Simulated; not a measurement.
YbAl3:

```
Yb Al
1.0
     4.29210    0.00000    0.00000
     0.00000    4.29210    0.00000
     0.00000    0.00000    4.29210
Yb Al
1 3
Direct
  0.00000 0.00000 0.00000
  0.50000 0.00000 0.50000
  0.50000 0.50000 0.00000
  0.00000 0.50000 0.50000
```

The cell comes from a database or a generator and needn't be the stable form of this composition.

- Program: an electronic-structure code
- Task: relaxation of cell and atoms
- Functional: revPBE
- Dispersion: D4
- Potentials or basis: built-in PAW
- Cutoff: 420 eV (not typed: the program's choice for these potentials)
- k mesh: 6 × 6 × 6
- Occupations: fermi-dirac, width 0.05 eV
- Spin: collinear spin, ferromagnetic start
- Starting moments: [1.0, 0.0, 0.0, 0.0] μB

At the start: volume 19.77 Å³/atom.

Q: Where does the relaxation end?

A: It ends after 7 steps and the volume is 18.16 Å³/atom (-8.1 %); space group Pm-3m (No. 221, to 0.05 Å); moment 0.00 μB per cell.

Step by step:
| step | energy change (eV) | largest force (eV/Å) | volume (Å³) |
| --- | --- | --- | --- |
| 1 | 0.0000 | 0.0000 | 79.07 |
| 2 | -0.0869 | 0.0000 | 69.69 |
| 3 | -0.1163 | 0.0000 | 73.10 |
| 4 | -0.1170 | 0.0000 | 72.69 |
| 5 | -0.1158 | 0.0000 | 72.69 |
| 6 | -0.1159 | 0.0000 | 72.64 |
| 7 | -0.1159 | 0.0000 | 72.64 |

Final structure:
```cif
data_structure
_symmetry_space_group_name_H-M 'P 1'
_symmetry_Int_Tables_number 1
_cell_length_a 4.1725
_cell_length_b 4.1725
_cell_length_c 4.1725
_cell_angle_alpha 90.000
_cell_angle_beta 90.000
_cell_angle_gamma 90.000
_cell_volume 72.64
loop_
_atom_site_label
_atom_site_type_symbol
_atom_site_fract_x
_atom_site_fract_y
_atom_site_fract_z
_atom_site_occupancy
Yb1 Yb 0.00000 0.00000 0.00000 1
Al1 Al 0.50000 0.00000 0.50000 1
Al2 Al 0.50000 0.50000 0.00000 1
Al3 Al 0.00000 0.50000 0.50000 1
```

Caveat: the plane-wave basis is chosen anew once the cell has moved, so the energies of steps on either side of that aren't comparable; without U or exact exchange the f levels are misplaced, which can close gaps and shift moments and volumes; the PAW data sets come from PBE, with cores solved anew for the run's functional, which leaves a small shift of forces and pressure; the starting moments weren't kept.

The revPBE+D4 cell relaxation behind this (4 atoms in its input) took 12 s on 2 threads of Intel Xeon Platinum 8488C (Sapphire Rapids), with a peak memory of 0.5 GiB. Launch command: `dft run input.yaml --threads 2 --pin off --max-ram 5632MiB --backend cpu --events-out ev --progress --plain --runs-dir out`. The host was shared with other jobs. The program was a development build.
